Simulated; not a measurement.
AlCu₃: how the energy converges with the cutoff

AlCu₃, P6_3/mmc, a = 5.138 Å, c = 4.206 Å. The structure is a Materials Project entry; whether it is the stable form wasn't checked. The program: PBE, PAW, cutoff varied, Γ-centred 12×12×8 mesh on 8 atoms, Gaussian smearing 0.10 eV; no spin polarisation. Single points at one geometry, the cutoff alone changed; ΔE is the energy at zero smearing over the run at 850 eV (runs within 0.3 meV/atom of it are left out). The runs up to 380 eV lie under the cutoff recommended for these PAW datasets.

```
cutoff (eV)  ΔE (meV/atom)
        150              ?
        200       11594.77
        250        1967.64
        300         219.40
        350          14.54
        380           4.27
        420           2.61
        460           1.46
        520           0.41
```

Problem. Assume ΔE falls exponentially with the cutoff, fit y = ln ΔE against x, the cutoff in eV, to the other rows, and predict the missing value.

Solution. y = 9.358, 7.585, 5.391, 2.677, 1.452, 0.959, 0.378, -0.892. Means x = 360.0, y = 3.3635; Σ(Δx)² = 81000, ΣΔxΔy = -2700; the slope is their ratio. y = 15.36 − 0.03334 x, a factor of ten per 69 eV. At 150 eV this gives ΔE = 31539.63 meV/atom. The run gave 67101.55, a ratio of 0.47. Between neighbouring rows the decay runs from a factor of ten per 42 eV to one per 187 eV, so one exponential is only a rough guide.

Run times: 12 of the runs behind this (PBE single point; inputs of 8 atoms) took 14 s to 2 min of wall time each (median 36 s), on 2 threads of Intel Xeon at 2.5 GHz (Skylake/Cascade Lake) or Intel Xeon at 2.7 GHz. Launch command: `dft run input.yaml --threads 2 --pin off --max-ram 5120MiB --backend cpu --events-out ev --progress --plain --runs-dir out`. The hosts were shared, so the times are rough. The program was a development build.
